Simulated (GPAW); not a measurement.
**SiO2: single point with PBE**

SiO2:

```xyz
9
Lattice="4.9150 0.0000 0.0000 -2.4575 4.2565 0.0000 0.0000 0.0000 5.4313" Properties=species:S:1:pos:R:3 pbc="T T T"
Si    2.3047    0.0000    1.8104
Si   -1.1523    1.9959    3.6209
Si    1.3051    2.2606    0.0000
O     2.7648    2.4969    4.7892
O     3.2374    0.6137    2.9788
O     1.3702    1.1459    1.1683
O    -1.0873    3.1105    2.4525
O     0.7800    3.6428    0.6421
O     0.3073    1.7596    4.2630
```

The cell comes from a database or a generator and needn't be the stable form of this composition.

```yaml
Program: GPAW 26.7.0
Task: single point
Functional: PBE
Potentials_or_basis: GPAW PAW data sets (gpaw-data 1.2.1)
Cutoff: 800 eV
Basis: pw
k_mesh: 6 × 6 × 5
Occupations: fermi-dirac, width 0.05 eV
Spin: no spin polarisation
Maxiter: 150
```

| Property | Result |
| --- | --- |
| Pressure | 9.0 GPa |
| Largest force | 0.532 eV/Å |
| Band gap on the k mesh | 5.99 eV, indirect (least direct gap 6.30 eV) |

Forces in eV/Å, atoms in the order of the input:
```
Si   0.030  0.000 -0.001
Si  -0.015  0.026  0.001
Si  -0.015 -0.026  0.000
O    0.222  0.407  0.261
O    0.242 -0.395  0.262
O   -0.463 -0.012  0.262
O   -0.463  0.012 -0.262
O    0.242  0.396 -0.261
O    0.221 -0.407 -0.262
```

Stress tensor (GPa, compression positive):
```
9.08 0.00 0.00
0.00 9.08 0.00
0.00 0.00 8.98
```

Levels at points of the mesh, in eV from the valence-band top:
```tsv
k point	band 22	band 23	band 24	band 25	band 26	band 27
(0.00, 0.00, 0.00)	-0.69	-0.31	-0.31	5.99	9.27	9.27
(0.50, 0.00, 0.00)	-0.77	-0.27	-0.04	8.25	8.98	9.65
(0.50, 0.50, 0.00)	-0.77	-0.27	-0.04	8.25	8.98	9.65
```

It took 4.7 min on 1 thread of Arm Neoverse V2, with other jobs on the host, peak memory 0.51 GiB.

Caveat: an odd mesh through Γ misses points on the zone boundary, where band edges often lie.
